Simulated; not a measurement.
Set up this calculation, as the native input.

| Property | Result |
| --- | --- |
| Task | Born charges and dielectric tensor |
| Functional | LDA |
| Potentials or basis | all-electron PAW datasets made for the crystal |
| Cutoff | 380 eV (chosen from the basis error) |
| k mesh | 10 × 10 × 10 |
| Occupations | fixed |
| Spin | no spin polarisation |

Crystal: SiC (Moissanite 3C).

```xyz
2
Lattice="0.0000 2.1790 2.1790 2.1790 0.0000 2.1790 2.1790 2.1790 0.0000" Properties=species:S:1:pos:R:3 pbc="T T T"
Si    0.0000    0.0000    0.0000
C     3.2685    3.2685    3.2685
```

The input as run:

input.yaml

```yaml
crystal:
  lattice:
    - [0.0, 2.179, 2.179]
    - [2.179, 0.0, 2.179]
    - [2.179, 2.179, 0.0]
  atoms:
    - { symbol: Si, position: [0.0, 0.0, 0.0] }
    - { symbol: C, position: [0.75, 0.75, 0.75] }
kpoints:
  mp_grid: { grid: [10, 10, 10] }
scf:
  occupations: { method: fixed }
hamiltonian:
  xc: lda
  pseudopotentials: { kind: all_electron, datasets: crystal }
output: {}
dielectric: {}
```

Potentials or basis: all-electron PAW datasets made for the crystal.

Command:

```console
$ dft run input.yaml --threads 1 --pin off --max-ram 3072MiB --backend cpu --events-out ev --progress --plain --runs-dir out
```

Results of the run:

| Quantity | Value |
| --- | --- |
| Band gap on the k mesh | 1.32 eV, indirect (least direct gap 4.51 eV) |
| Electronic dielectric tensor (diagonal) | 6.99 |
| Born charges (mean of the diagonal) | Si +2.72; C -2.72 e |

Caveat: the program warned that the printed levels may be off, so bands, gaps and densities of states are rough.

Wall time 92 s on 1 thread of Intel(R) Xeon(R) Processor @ 2.50GHz (Skylake/Cascade Lake), on a shared host, peak memory 0.76 GiB.
